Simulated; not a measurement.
# NbRh (P4/mmm): notebook

Aim: see how the results for NbRh move with the level of theory and the settings. Levels: revPBE, BLYP, PBE. Tasks: relaxation of cell and atoms, single point.

All numbers are computed with an electronic-structure code; they aren't measurements. Logs are shortened: lines on timing, memory, paths and dates and some standing lists are left out, and cuts for length are marked.

### Step 1. The structure

It takes space group P4/mmm (No. 123, tetragonal). The conventional cell has a = 2.842 Å, b = 2.842 Å, c = 3.809 Å, α = 90.00°, β = 90.00°, γ = 90.00°. Rh (site symmetry 4/mmm) is surrounded by 8 Nb at 2.77 Å and 4 Rh at 2.84 Å. Around Nb (site symmetry 4/mmm) lie 8 Rh at 2.77 Å and 4 Nb at 2.84 Å.

### Step 2. Relaxation of cell and atoms, revPBE

The input, input.yaml:

```yaml
crystal:
  lattice:
    - [2.842, 0.0, 0.0]
    - [0.0, 2.842, 0.0]
    - [0.0, 0.0, 3.809]
  atoms:
    - { symbol: Rh, position: [0.5, 0.5, 0.5] }
    - { symbol: Nb, position: [0.0, 0.0, 0.0] }
hamiltonian:
  xc: revpbe
  pseudopotentials: { kind: paw }
kpoints:
  mp_grid: { grid: [9, 9, 7] }
scf:
  occupations: { method: fermi_dirac, width: 0.05 }
output:
  forces: true
  stress: true
  eigenvalues: true
relax:
  f_tol: 0.01
  max_steps: 40
  cell: { stress_tol: 0.05 }
```

Potentials or basis: built-in PAW.

Launch:

```bash
$ dft run input.yaml --threads 2 --pin off --max-ram 5632MiB --backend cpu --events-out ev --progress --plain --runs-dir out
```

Standard output:

```text
Warning: RAYON_NUM_THREADS=2 ignored (pool sized by the plan → 2); use --threads N
Engine: dft, aarch64-unknown-linux-gnu
Pseudopotentials: kind: paw
Pseudopotential: Rh, paw, valence charge 17, recommended cutoff 420 eV (normal), Rh.paw
Pseudopotential: Nb, paw, valence charge 13, recommended cutoff 420 eV (normal), Nb.paw
Functional definition: revPBE
  parameter kappa = 1.245
  parameter beta = 0.06672455060314922
  exchange = pbe_x(kappa = kappa, mu = beta*pi^2/3)
  correlation = pbe_c(beta = beta)
Crystal: 2 atoms, lattice volume = 30.765 Å³
Basis set: ecut = 420 eV, 617 PW (Γ), exchange–correlation on 40×40×54 points (8 copies of the dense FFT grid, shifted against one another)
Bands: 19, of which v1, the nominal top of the filled ones, is band 15 counted from 1 (14 counted from 0)
Symmetry: 16 space group operations
Space group: P4/mmm (ITA 123), of the structure as read, at distance tolerance 3.1e-5 Å
k-points: 60 of 567
Non-local potential: Rh, projectors of the file, l = 0: 3, l = 1: 2, l = 2: 2, l = 3: 1
Non-local potential: Nb, projectors of the file, l = 0: 3, l = 1: 2, l = 2: 2, l = 3: 1
PAW form: soft (Blöchl's): semilocal exchange-correlation on the pseudo side does not see the compensation charge
PAW frozen core: Rh, regenerated for the run's functional, and the local potential with it (the file was generated under x = pbe(κ = 0.804, μ = 0.2195149727645171), c = pbe(β = 0.06672455060314922))
PAW frozen core: Nb, regenerated for the run's functional, and the local potential with it (the file was generated under x = pbe(κ = 0.804, μ = 0.2195149727645171), c = pbe(β = 0.06672455060314922))
PAW one-centre angular grid: Rh, 590 points (default); XC on 64 Gauss nodes
PAW one-centre angular grid: Nb, 590 points (default); XC on 64 Gauss nodes
Initial density: superposition of atomic densities (neutral atoms: chi_scale 0, normalization atom), corrected by the library's trained network
Initial wavefunctions: pseudopotential atomic-orbital guess
Functional: x = revpbe(κ = 1.245, μ = 0.2195149727645171), c = pbe(β = 0.06672455060314922)
SCF iter   1: F=—  HF=-10966.219679 eV  |F-HF|=—  |Δ(HF+E_count)|=         —  Δρ=1.18e-2  dr2=6.47e-2  ethr=1.77e-3  ⟨swp⟩=4.5  Hψ=4658  notcnv=0
preconditioner: auto → none  [metal: Δε(μ)=0.029 eV  Ē_g=5.304 eV  σ=0.050 eV  W_gap=0.15  n_scr=6 (ndim 8)  ℏωp=25.0 eV  f_vac=0.000  D(μ)=1.53/eV (n_scr^D=14)  sad-step TF]
SCF iter   2: F=—  HF=-10966.217090 eV  |F-HF|=—  |Δ(HF+E_count)|=   2.59e-3  Δρ=7.31e-3  dr2=2.92e-2  ethr=2.16e-4  ⟨swp⟩=1.1  Hψ=1626  notcnv=0
SCF iter   3: F=—  HF=-10966.214225 eV  |F-HF|=—  |Δ(HF+E_count)|=   2.87e-3  Δρ=1.45e-3  dr2=8.49e-4  ethr=9.73e-5  ⟨swp⟩=1.2  Hψ=1153  notcnv=0
SCF iter   4: F=—  HF=-10966.214132 eV  |F-HF|=—  |Δ(HF+E_count)|=   9.28e-5  Δρ=2.65e-4  dr2=1.14e-5  ethr=2.83e-6  ⟨swp⟩=2.0  Hψ=1461  notcnv=0
SCF iter   5: F=—  HF=-10966.214138 eV  |F-HF|=—  |Δ(HF+E_count)|=   5.88e-6  Δρ=7.19e-5  dr2=1.12e-6  ethr=3.81e-8  ⟨swp⟩=2.0  Hψ=1917  notcnv=0
SCF iter   6: F=-10966.214138 eV  HF=-10966.214138 eV  |F-HF|=2.24e-8  |Δ(HF+E_count)|=   8.32e-8  Δρ=1.37e-5  dr2=4.19e-8  ethr=3.33e-10  ⟨swp⟩=2.7  Hψ=4406  notcnv=0
SCF 1 converged in 6 iterations: F = -10966.214138 eV  dr2 = 4.19e-8
[... 50 lines left out ...]
SCF iter   6: F=-10966.256357 eV  HF=-10966.256357 eV  |F-HF|=0.00e0  |Δ(HF+E_count)|=  5.46e-12  Δρ=4.12e-8  dr2=1.91e-13  ethr=1.00e-12  ⟨swp⟩=5.0  Hψ=4492  notcnv=0
SCF 5 converged in 6 iterations: F = -10966.256357 eV  dr2 = 1.91e-13
relax step   5: F+E_penalty+E_count = -10966.25635745 eV  Δ(F+E_penalty+E_count) = -6.349e-4 eV  max|allowed force component| = 4.025e-28 eV/Å  Δτ_max = 0.0000 Å  P = -0.004 GPa  Ω = 32.077 Å³  stress off target by 1.24e-2 GPa  SCF on the basis re-selected at this cell (its energy is not comparable with the rows above)  (6 SCF iters)
basis re-selected at this cell: Δ(F+E_penalty+E_count) = -6.349e-4 eV, ΔP = -0.004 GPa vs the last step (what re-selecting the basis moved, of the pressure what is left beyond the Pulay correction that the steps carried, after the strain that the cell walked since its last selection, with what the two solves' SCF thresholds leave and, on support functions, any second-order correction that the steps lacked; it is no measure of the basis error at this ecutwfc). This SCF's stress stands 1.24e-2 GPa from its target on what of the cell is left free (relax.cell.stress_tol is 5.00e-2 GPa) and its largest allowed force component is 4.03e-28 eV/Å (relax.f_tol is 1.00e-2 eV/Å): within both
SCF converged after 6 iterations
Free energy (F): -10966.256357 eV
Harris-Foulkes:  -10966.256357 eV  (|F-HF|=0.00e0)
Internal energy: -10966.243817 eV  (E = F + TS)
E sigma→0 (E₀):  -10966.250087 eV
Entropy (-TS):   -0.012540 eV (-6.270 meV/atom)
Fermi energy:    19.692083 eV
--- Per-component energies (eV) ---
  E_band       = -175.087620
  E_kinetic    = 967.541724
  E_local      = -2441.669966  (includes V_loc(G=0)·N_el)
  E_nonlocal   = 471.854330
  E_hartree    = 848.240742
  E_xc         = -398.145658
  E_vxc        = -491.957942  (∫ρ·V_xc dr)
  E_paw        = -6669.879611  (= ΣΔE_a)
  E_vpaw       = -377.338167  (= ΣTr[D̂ρ^β])
  E_aug_tail   = 0.000906  (compensation charges beyond the density's cutoff)
  E_ewald      = -3744.049530
  E_core_change = -0.136755  (= ΣΔE_core)
  E_smearing   = -0.012540  (= −TS)
  E_closure    = -0.000000  (closes the sum)
  Σ components = -10966.256357   (vs F -10966.256357, Δ=0.00e0)
--- Forces (eV/Å), atoms counted from 1 ---
  atom   1  Rh    -0.00000000    -0.00000000     0.00000000
  atom   2  Nb     0.00000000     0.00000000     0.00000000
  max |Σ_I F_I| component: 6.59e-28 eV/Å
--- Stress (GPa, compression-positive) ---
        0.000570      -0.000000       0.000000
       -0.000000       0.000570      -0.000000
        0.000000      -0.000000      -0.012366
  P = ⅓ Tr σ = -0.0037 GPa (-0.037 kbar)
--- Band table (eV; the first three rows and the last of 60) ---
  k-point 0: bands = ["-58.6688", "-35.2108", "-26.6150", "-26.4354", "-26.4354", "-11.2830", "-10.7871", "-10.7871", "12.8360", "14.5345", "15.0159", "17.6201", "17.6201", "18.7518", "19.1106", "20.7816", "23.6504", "23.6504", "23.8340"]
  k-point 1: bands = ["-58.6688", "-35.2114", "-26.6134", "-26.4352", "-26.4352", "-11.2977", "-10.7881", "-10.7881", "13.1170", "14.6920", "15.1275", "17.7207", "17.7207", "18.5350", "19.1363", "20.4666", "23.1394", "23.2359", "23.2359"]
  k-point 2: bands = ["-58.6687", "-35.2127", "-26.6095", "-26.4348", "-26.4348", "-11.3305", "-10.7903", "-10.7903", "13.8910", "15.0842", "15.4342", "17.9828", "17.9828", "18.0041", "19.1959", "19.5457", "21.8526", "22.3911", "22.3911"]
  k-point 59: bands = ["-58.6371", "-35.0145", "-26.6108", "-26.6103", "-26.5762", "-11.5499", "-11.5489", "-11.1466", "15.7945", "16.1982", "16.5034", "16.5926", "17.9965", "18.1120", "18.7631", "20.3108", "22.3591", "24.9141", "27.9242"]
--- Relaxed structure (4 steps of the walk, 3 accepted, 1 SCFs on fresh bases) ---
  F+E_penalty+E_count = -10966.25635745 eV   max|allowed force component| = 4.025e-28 eV/Å   (the final SCF, on the basis selected at the relaxed cell)
  cell:  # Å, volume = 32.0773 Å³
    - [2.8688857718039666, 1.746806714445235e-34, 0.0]
    - [1.746806714445235e-34, 2.8688857718039666, 0.0]
    - [0.0, 0.0, 3.8973608323189333]
  atoms:
    - { symbol: Rh, position: [0.5, 0.5, 0.5000000000000001] }
    - { symbol: Nb, position: [2.1177097382864574e-36, -2.6471371728580717e-37, 0.0] }
```

It took 6.5 s on 2 threads of Arm Neoverse V1, shared host; peak memory 0.33 GiB.

What came out:

| Quantity | Value |
| --- | --- |
| Free energy | -10966.2564 eV |
| Relaxed volume | 16.04 Å³/atom |
| Relaxed cell | a = 2.869 Å, b = 2.869 Å, c = 3.897 Å, α = 90.00°, β = 90.00°, γ = 90.00° |
| Space group after relaxing (to 0.05 Å) | P4/mmm (No. 123) |
| Energy gained by relaxing | 21.1 meV/atom |
| Ionic steps | 4 |
| Pressure after relaxing | 0.0 GPa |
| Band gap on the k mesh | none (metal or under the smearing width) |

Step by step:
```tsv
step	energy change (eV)	largest force (eV/Å)	volume (Å³)
1	0.0000	0.0000	30.77
2	-0.0415	0.0000	32.13
3	-0.0416	0.0000	32.08
4	-0.0422	0.0000	32.08
```

Final structure:
```
CELL_PARAMETERS angstrom
2.86889 0.00000 0.00000
0.00000 2.86889 0.00000
0.00000 0.00000 3.89736
ATOMIC_POSITIONS crystal
Rh 0.50000 0.50000 0.50000
Nb 0.00000 0.00000 0.00000
```

Caveat: the plane-wave basis is chosen anew once the cell has moved, so the energies of steps on either side of that aren't comparable; the PAW data sets come from PBE, with cores solved anew for the run's functional, which leaves a small shift of forces and pressure.

### Step 3. Relaxation of cell and atoms, BLYP

Edit input.yaml of step 2 so:

```diff
@@ -9,3 +9,3 @@
 hamiltonian:
-  xc: revpbe
+  xc: blyp
   pseudopotentials: { kind: paw }
@@ -19,2 +19,6 @@
   eigenvalues: true
+  write_density: true
+  write_potential: true
+  elf: true
+  volumetric_format: npy
 relax:
```

Potentials or basis: built-in PAW.

Launch:

```bash
$ dft run input.yaml --threads 2 --pin off --max-ram 5632MiB --backend cpu --events-out ev --progress --plain --runs-dir out
```

Standard output:

```text
Warning: RAYON_NUM_THREADS=2 ignored (pool sized by the plan → 2); use --threads N
[... 4 set-up lines as earlier in the session ...]
Functional definition: BLYP
  parameter beta = 0.0042
  parameter a = 0.04918
  parameter b = 0.132
  parameter c = 0.2533
  parameter d = 0.349
  exchange = b88_x(beta = beta)
  correlation = lyp_c(a = a, b = b, c = c, d = d)
Crystal: 2 atoms, lattice volume = 30.765 Å³
[... 118 lines left out ...]
  max |Σ_I F_I| component: 1.24e-29 eV/Å
--- Stress (GPa, compression-positive) ---
        0.013708       0.000000       0.000000
        0.000000       0.013708       0.000000
        0.000000       0.000000       0.038838
  P = ⅓ Tr σ = 0.0221 GPa (0.221 kbar)
--- Band table (eV; the first three rows and the last of 60) ---
  k-point 0: bands = ["-58.8336", "-35.6061", "-26.7770", "-26.6109", "-26.6109", "-11.6663", "-11.2089", "-11.2089", "12.8312", "14.5410", "14.9681", "17.4063", "17.4063", "18.4757", "18.8175", "20.4137", "23.1376", "23.1376", "23.3996"]
  k-point 1: bands = ["-58.8336", "-35.6066", "-26.7758", "-26.6108", "-26.6108", "-11.6785", "-11.2097", "-11.2097", "13.1030", "14.6892", "15.0748", "17.5029", "17.5029", "18.2756", "18.8422", "20.1239", "22.7543", "22.7543", "22.8453"]
  k-point 2: bands = ["-58.8335", "-35.6075", "-26.7728", "-26.6104", "-26.6104", "-11.7058", "-11.2115", "-11.2115", "13.8549", "15.0576", "15.3678", "17.7544", "17.7544", "17.7822", "18.8997", "19.2650", "21.5219", "21.9635", "21.9635"]
  k-point 59: bands = ["-58.8062", "-35.4332", "-26.7683", "-26.7679", "-26.7428", "-11.8988", "-11.8979", "-11.5419", "15.7171", "16.1270", "16.3622", "16.4800", "17.8256", "17.9449", "18.5259", "19.9868", "21.9257", "24.3385", "27.3498"]
--- Relaxed structure (5 steps of the walk, 5 accepted, 1 SCFs on fresh bases) ---
  F+E_penalty+E_count = -10983.09968800 eV   max|allowed force component| = 6.409e-30 eV/Å   (the final SCF, on the basis selected at the relaxed cell)
  cell:  # Å, volume = 33.0994 Å³
    - [2.898200880701512, 6.98722685778094e-34, 0.0]
    - [6.98722685778094e-34, 2.898200880701512, 0.0]
    - [0.0, 0.0, 3.940608254840581]
  atoms:
    - { symbol: Rh, position: [0.5, 0.5, 0.49999999999999994] }
    - { symbol: Nb, position: [-1.080031966526093e-34, 1.588282303714843e-35, 0.0] }
```

Run time: 7.3 s. Hardware: 2 threads of Arm Neoverse V1, shared host; peak memory 0.34 GiB.

What came out:

| Quantity | Value |
| --- | --- |
| Free energy | -10983.0997 eV |
| Relaxed volume | 16.55 Å³/atom |
| Relaxed cell | a = 2.898 Å, b = 2.898 Å, c = 3.941 Å, α = 90.00°, β = 90.00°, γ = 90.00° |
| Space group after relaxing (to 0.05 Å) | P4/mmm (No. 123) |
| Energy gained by relaxing | 60.5 meV/atom |
| Ionic steps | 6 |
| Pressure after relaxing | 0.0 GPa |
| Band gap on the k mesh | none (metal or under the smearing width) |

Step by step:
```csv
step,energy change (eV),largest force (eV/Å),volume (Å³)
1,0.0000,0.0000,30.77
2,-0.0781,0.0000,34.66
3,-0.1192,0.0000,33.28
4,-0.1200,0.0000,33.08
5,-0.1200,0.0000,33.10
6,-0.1210,0.0000,33.10
```

Final structure:
```
Rh Nb
1.0
     2.89820    0.00000    0.00000
     0.00000    2.89820    0.00000
     0.00000    0.00000    3.94061
Rh Nb
1 1
Direct
  0.50000 0.50000 0.50000
  0.00000 0.00000 0.00000
```

Levels at points of the mesh, in eV from the Fermi level:
| k point | band 12 | band 13 | band 14 | band 15 | band 16 | band 17 | band 18 | band 19 |
| --- | --- | --- | --- | --- | --- | --- | --- | --- |
| (0.00, 0.00, 0.00) | -2.03 | -2.03 | -0.96 | -0.62 | 0.97 | 3.70 | 3.70 | 3.96 |

Caveat: the plane-wave basis is chosen anew once the cell has moved, so the energies of steps on either side of that aren't comparable; the PAW data sets come from PBE, with cores solved anew for the run's functional, which leaves a small shift of forces and pressure. BLYP gives volumes clearly too large for solids.

[end of part 1 of 2]
